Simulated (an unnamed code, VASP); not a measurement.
# MgGe3 in VASP and in the unnamed code

```
CELL_PARAMETERS angstrom
4.39091 0.00000 0.00000
0.00000 4.39091 0.00000
0.00000 0.00000 4.39091
ATOMIC_POSITIONS crystal
Mg 0.00000 0.00000 0.00000
Ge 0.00000 0.50000 0.50000
Ge 0.50000 0.00000 0.50000
Ge 0.50000 0.50000 0.00000
```

Alike in both runs: task single point; functional PBE; k mesh 10 × 10 × 10; occupations gaussian, width 0.1 eV; no spin polarisation.

|  | VASP | unnamed code |
| --- | --- | --- |
| version | VASP 6.6.1 | unnamed code |
| potentials or method | VASP PAW PBE potentials, release 64 (Mg, Ge_d) | scalar-relativistic, plane waves, PAW |
| plane-wave cutoff (eV) | 520 | 420 |
| valence electrons in the cell | 44 | 52 |

```tsv
	VASP	unnamed code	unnamed code less VASP
gap on the k mesh at the Fermi level (eV)	none	none	-
pressure (GPa)	-4.5	-4.4	+0.08
```

A gap of «none» marks a metal or a gap that the smearing closes. With one functional, cell and mesh, what is left measures potentials, basis and numerics. The two sets of potentials don't hold the same shells in valence.

Cost of the runs:

|  | VASP | unnamed code |
| --- | --- | --- |
| wall time | not given | 15 s |
| run on | 1 core | 1 thread |
| processor | AMD EPYC 9R45 (Zen 5) | not recorded |
| launch command | `mpirun -np 1 vasp_std > vasp.out` | `dft run input.yaml --threads 1 --pin off --max-ram 1331MiB --backend cpu --events-out ev --progress --plain --runs-dir out` |

Each run was timed once on a host shared with other jobs, which can slow it. A time includes anything else that the run computed. The unnamed code was a development build. These times show the scale of the cost.
